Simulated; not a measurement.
This session for a convergence test of the plane-wave cutoff of Sn₂Pt, space group Fm-3m with the program, Python API holds a mistake.

The cells in order, each with its output:

In [1]:
```python
import dft
import numpy as np
from tabulate import tabulate

vectors = np.array([
    [0.0, 3.2125, 3.2125],
    [3.2125, 0.0, 3.2125],
    [3.2125, 3.2125, 0.0],
])
sn2pt = (
    dft.Lattice.of(vectors)
    .atom("Sn", [0.25, 0.25, 0.25])
    .atom("Sn", [0.75, 0.75, 0.75])
    .atom("Pt", [0.25, 0.25, 0.25])
)

base = (
    sn2pt.calculation()
    .functional("r2scan")
    .kpoints(7, 7, 7)
    .occupations("cold", width=0.05)
    .scf(tolerance=1e-10, max_iterations=65)
)
```

In [2]:
```python
rows = []
for value in [300, 375, 450, 525, 600]:
    data = base.basis(value).run().report
    rows.append((value, data["free_energy_ev"] / len(data["lattice"]["sites"]), data["n_iterations"], data["n_pw"]))
```
```text
Traceback (most recent call last):
  File "<cell 2>", line 3, in <module>
    data = base.basis(value).run().report
           ~~~~~~~~~~~~~~~~~~~~~^^
  ...
dft.RefusalError: atoms 0 (Sn) and 2 (Pt) coincide: fractional positions [0.25, 0.25, 0.25] and [0.25, 0.25, 0.25] are 0.00e0 Å apart, within the symmetry tolerance 1e-5 (fractional) on every axis — remove the duplicate or separate the sites (indices count the expanded atom list at the failing check: the typed cell's during the `space_group:` round-trip, otherwise the final one with `supercell:` and `defects:` applied)
```

Why does it end like this?

The fault: two atoms stand on one site, or all but. The change:

```diff
--- before
+++ after
@@
     .atom("Sn", [0.75, 0.75, 0.75])
-    .atom("Pt", [0.25, 0.25, 0.25])
+    .atom("Pt", [0.0, 0.0, 0.0])
 )
```

Notebook, run cell by cell (the value of a cell's last expression is shown):

**Cell 1**
```python
import dft
import numpy as np
from tabulate import tabulate

vectors = np.array([
    [0.0, 3.2125, 3.2125],
    [3.2125, 0.0, 3.2125],
    [3.2125, 3.2125, 0.0],
])
sn2pt = (
    dft.Lattice.of(vectors)
    .atom("Sn", [0.25, 0.25, 0.25])
    .atom("Sn", [0.75, 0.75, 0.75])
    .atom("Pt", [0.0, 0.0, 0.0])
)

base = (
    sn2pt.calculation()
    .functional("r2scan")
    .kpoints(7, 7, 7)
    .occupations("cold", width=0.05)
    .scf(tolerance=1e-10, max_iterations=65)
)
```

**Cell 2**
```python
rows = []
for value in [300, 375, 450, 525, 600]:
    data = base.basis(value).run().report
    rows.append((value, data["free_energy_ev"] / len(data["lattice"]["sites"]), data["n_iterations"], data["n_pw"]))
```
Output:
```text
DeckWarning: basis.ecutwfc = 300 eV is below the records' recommended 500 eV, and the density's cutoff is lower with it unless basis.ecutrho_ratio is high enough to keep the records' density cutoff: compare with a run at a higher cutoff
DeckWarning: basis.ecutwfc = 375 eV is below the records' recommended 500 eV, and the density's cutoff is lower with it unless basis.ecutrho_ratio is high enough to keep the records' density cutoff: compare with a run at a higher cutoff
DeckWarning: basis.ecutwfc = 450 eV is below the records' recommended 500 eV, and the density's cutoff is lower with it unless basis.ecutrho_ratio is high enough to keep the records' density cutoff: compare with a run at a higher cutoff
```

**Cell 3**
```python
print(tabulate(rows, headers=["cutoff (eV)", "F/atom (eV)", "iterations", "plane waves"], floatfmt=".4f", tablefmt="plain"))
```
Output:
```text
  cutoff (eV)    F/atom (eV)    iterations    plane waves
          300     -8205.0308             8            749
          375     -8205.1126             9           1067
          450     -8205.1166             9           1459
          525     -8205.1176             9           1837
          600     -8205.1179             9           2229
```

**Cell 4**
```python
# the last row is the reference
for row in rows[:-1]:
    shift = 1000 * (row[1] - rows[-1][1])
    print(f"{row[0]}: {shift:+.2f} meV/atom" + ("  (within 2 meV)" if abs(shift) < 2 else ""))
```
Output:
```text
300: +87.08 meV/atom
375: +5.33 meV/atom
450: +1.35 meV/atom  (within 2 meV)
525: +0.28 meV/atom  (within 2 meV)
```

What to keep in mind:
- For a metal this k-point mesh is coarse: on a finer one energies can move by several to tens of meV an atom and pressures by half a GPa or more, differences at one mesh by less.
- Of the deposited cell: the entry's cell lengths or inner coordinates differ somewhat from later room-temperature determinations.
- Spin-orbit coupling, which matters for elements this heavy, is left out.
- The structure is a deposited one; some such entries were measured under pressure or heat, so a shift against it needn't be the functional's error alone.
- Warnings are shown shortened and without file and line.
- Shifts are counted from the last row, which is itself no proven limit.
- Hardware and time: 18 s on 1 thread of Arm Neoverse V2 (shared host), peak memory 0.65 GiB.
